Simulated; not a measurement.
Run this with the program through its Python package and show what comes out.

Script `push_mns.py`:
```python
"""Energy and force of MnS as one atom is pushed off its site."""

import dft as az
from ase import Atoms
import numpy as np


def main() -> None:
    atoms = Atoms(
        ["Mn", "Mn", "S", "S"],
        scaled_positions=[
            [0.0, 0.0, 0.0],
            [0.5, 0.5, 0.5],
            [0.75, 0.75, 0.75],
            [0.25, 0.25, 0.25],
        ],
        cell=[
            [1.829996, 1.056549, 5.941841],
            [-1.829996, 1.056549, 5.941841],
            [0.0, -2.113097, 5.941841],
        ],
        pbc=True,
    )
    atoms.set_initial_magnetic_moments([4, 4, 0.0, 0.0])
    cell = az.Crystal.from_ase(atoms)

    inverse = np.linalg.inv(np.array(cell.lattice.vectors))
    home = np.array(cell.sites[3].position)
    values = np.linspace(-0.2, 0.2, 5)
    energies, pulls = [], []
    for shift in values:
        moved = cell.move(3, to=home + shift * inverse[0])
        job = (
            moved.calculation()
            .functional(az.Functional.LDA)
            .pseudopotentials("paw")
            .basis(40)
            .kpoints(length=22)
            .occupations("Fermi-Dirac", width=0.1)
            .spin("collinear")
            .scf(max_iterations=60)
            .forces()
        )
        rep = job.run(threads=1).report
        energies.append(rep["free_energy_ev"])
        pulls.append(rep["forces_ev_ang"][3][0])

    # the force is minus the slope of the free energy
    print("shift (A)   dE (eV)   force along x (eV/A)")
    for shift, e, f in zip(values, energies, pulls):
        print(f"{shift:8.3f} {e - energies[2]:10.5f} {f:12.4f}")
    print(f"stiffness from energies {2 * np.polyfit(values, energies, 2)[0]:.3f}, from forces {-np.polyfit(values, pulls, 1)[0]:.3f} eV/A^2")


if __name__ == "__main__":
    main()
```

```console
$ python push_mns.py
DeckWarning: basis.ecutwfc = 40 eV is below the records' recommended 420 eV, and the density's cutoff is lower with it unless basis.ecutrho_ratio is high enough to keep the records' density cutoff: compare with a run at a higher cutoff
RunWarning: the starting moments were not kept: the SCF closed with an absolute magnetisation of 2.0e-6 μB, where they sum to 8 μB in size (2 sites). That is at most 0.1 of that sum. Measured as dr2_m measures the in/out step, that magnetisation stands 1.9e-13 eV from none, at or under the dr2_threshold of 1.0e-7 eV: [...]
shift (A)   dE (eV)   force along x (eV/A)
  -0.200    1.05379      10.4174
  -0.100    0.26678       5.3052
   0.000    0.00000      -0.0000
   0.100    0.26678      -5.3052
   0.200    1.05379     -10.4174
stiffness from energies 52.594, from forces 52.280 eV/A^2
```
(Warnings from the package without file and line, shortened, repeats left out.)

The input holds a mistake (a cutoff meant in rydberg is read as eV, so the basis is far too small), so what it prints is no property of MnS. The SCF didn't keep the moments it started from (some shrank, vanished or turned); what is printed is the state reached. The mesh is modest for a metal, so energies can be off by several to tens of meV an atom and pressures by half a GPa or more; differences at equal mesh fare better. Within a few hundredths of an angstrom the cell has the higher group Fm-3m; the lower one is a small distortion. In a metal a curvature from energy changes of a few meV or less hangs on mesh and smearing, in size and even in sign. Without a Hubbard U or exact exchange, semilocal functionals often make such 3d compounds metallic or too weakly gapped. This cell is a computed structure, which may not be the phase found in nature. All periodic images of the atom move with it, so the curvature is one diagonal element of the zone-centre force constants and no normal mode; a positive value doesn't exclude soft modes in which several atoms move. The whole script took 36 s on 1 thread of Arm Neoverse V1, on a shared host, peak memory 0.42 GiB.

(Lines on the test bed's own set-up are left out of the output.)
